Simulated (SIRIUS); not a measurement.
SnSe under changes of volume

One of the cells (27.816 Å³/atom); the others are scaled copies at fixed shape and fractional positions:

```
Sn Se
1.0
     0.00000    3.02993    3.02993
     3.02993    0.00000    3.02993
     3.02993    3.02993    0.00000
Sn Se
1 1
Direct
  0.00000 0.00000 0.00000
  0.50000 0.50000 0.50000
```

Measurements of this composition are mostly on another form, of space group No. 62.

| Item | Value |
| --- | --- |
| Program | SIRIUS 7.12.0 |
| Functional | PBEsol |
| Potentials or basis | all-electron FP-LAPW |
| Cutoff | 167 eV |
| Basis | apw+lo standard |
| k mesh | 8 × 8 × 8 |
| Occupations | fermi-dirac, width 0.05 eV |
| Spin | no spin polarisation |

```csv
volume (Å³/atom),energy over the lowest point (meV/atom),gap on the mesh (eV)
25.635,?,?
26.180,0.00,0.75
26.725,1.44,0.73
27.816,14.47,0.57
28.362,25.93,0.49
28.907,39.55,0.41
```

Task: What does the run at 25.635 Å³/atom give?

Result: Energy over the lowest point 2.79 meV/atom; gap on the mesh 0.76 eV.

Worked out: A Birch-Murnaghan fit of order 3 (a polynomial in V^(-2/3)) to the other rows has its minimum at 26.26 Å³/atom with B0 = V·E''(V) = 56 GPa and B' = 4.1. It gives 2.69 meV/atom at 25.635 Å³/atom, against the run's 2.79. A parabola through the other rows of the gap, of slope -1.36 eV per unit of ln V there, extrapolates to 0.80 eV, against the run's 0.76.

Energies are extrapolated to zero smearing.

Caveats: spin-orbit coupling is left out, which moves the levels of the heavy elements.

A mesh can miss the band edges.

Time and hardware: 6 timed runs behind this (PBEsol equation of state; inputs of 2 atoms) took 50 to 56 s of wall time each (median 53 s), on one thread of Arm Neoverse V2. The hosts were shared with other jobs, which can slow a run.
